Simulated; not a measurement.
## Calculated gradients around a point defect for HfO2 with Ta replacing Hf

Defect: Ta replacing Hf, cell charge +1, 24 atoms; a supercell of HfO2 (fluorite type, Fm-3m) built from a structure deposited in the COD, with all atoms left at the host's positions.

```cif
data_Hf7TaO16
_symmetry_space_group_name_H-M 'Fm-3m'
_symmetry_Int_Tables_number 225
_cell_length_a 10.2300
_cell_length_b 10.2300
_cell_length_c 10.2300
_cell_angle_alpha 90.000
_cell_angle_beta 90.000
_cell_angle_gamma 90.000
loop_
_atom_site_label
_atom_site_type_symbol
_atom_site_symmetry_multiplicity
_atom_site_Wyckoff_symbol
_atom_site_fract_x
_atom_site_fract_y
_atom_site_fract_z
Ta Ta 4 a 0.0000 0.0000 0.0000
Hf2 Hf 24 d 0.2500 0.2500 0.0000
Hf8 Hf 4 b 0.5000 0.5000 0.5000
O9 O 32 f 0.1250 0.1250 0.1250
O12 O 32 f 0.6250 0.3750 0.3750
```

One atom of each set is listed; the run and its k-mesh use a cell of 24 atoms with edges of 7.23, 7.23, 7.23 Å.

Computed with an electronic-structure code: DFT, PBE, plane waves and PAW, scalar-relativistic, 420 eV cutoff, Γ-centred 3×3×3 k-points, Fermi–Dirac smearing 0.01 eV, cell charge +1.

Conventions: |V_zz| ≥ |V_yy| ≥ |V_xx|, η = (V_xx − V_yy)/V_zz, C_Q = eQV_zz/h.

Moments used: Q(181Ta) = 3170 mb; Q(17O) = -25.58 mb; Q(177Hf) = 3365 mb.

**Question.** What gradients do the nuclei at and around the defect feel?

**Answer.** The run is not spin-polarised.

| site | atoms alike | distance (Å) | to the next image (Å) | V_zz (10²¹ V/m²) | η | C_Q (MHz) |
| --- | --- | --- | --- | --- | --- | --- |
| Ta | 1 | 0.00 | 7.23 | 0.00 | – | 0 |
| O9 | 8 | 2.21 | 5.57 | 2.45 | 0.00 | -1.52 |
| Hf2 | 6 | 3.62 | 3.62 | -3.41 | 0.93 | -278 |
| O12 | 8 | 4.24 | 4.24 | 0.20 | 0.00 | -0.125 |
| Hf8 | 1 | 5.12 | 5.12 | 0.00 | – | 0 |

In the pure host every site is cubic and has no gradient, so all of these come from the defect and its images.

The impurity has 8 O at 2.21 Å.

The defect repeats with the cell of 24 atoms, so it feels its images. Hf2, O12 and Hf8 lie about as near to a second image as to the first, so V_zz and η there (zeros too) aren't those beside a lone defect. This high-symmetry form of HfO2 is unstable when cold, to shifts of the oxygen columns, towards the tetragonal form. The symmetry of the cell holds that distortion back, wholly or in part, and it would change the field gradients, the more the larger the distortion. A uniform background compensates the cell's charge. Without spin–orbit coupling the gradients at and beside Hf and Ta can be off by some per cent, at some sites by more. The neighbours have not yet relaxed around the defect (largest force 1.4 eV/Å), and relaxing can change the values around it severalfold. Where η is near 1 the sign of V_zz means little.

The run behind this (24 atoms in its input) took 16 s of wall time on one thread of Intel Xeon 6975P-C (Granite Rapids), with a peak memory of 0.82 GiB. The command was `dft run input.yaml --threads 1 --pin off --max-ram 3072MiB --backend cpu --events-out ev --progress --plain --runs-dir out`. The machine was shared, and the program was a development build.
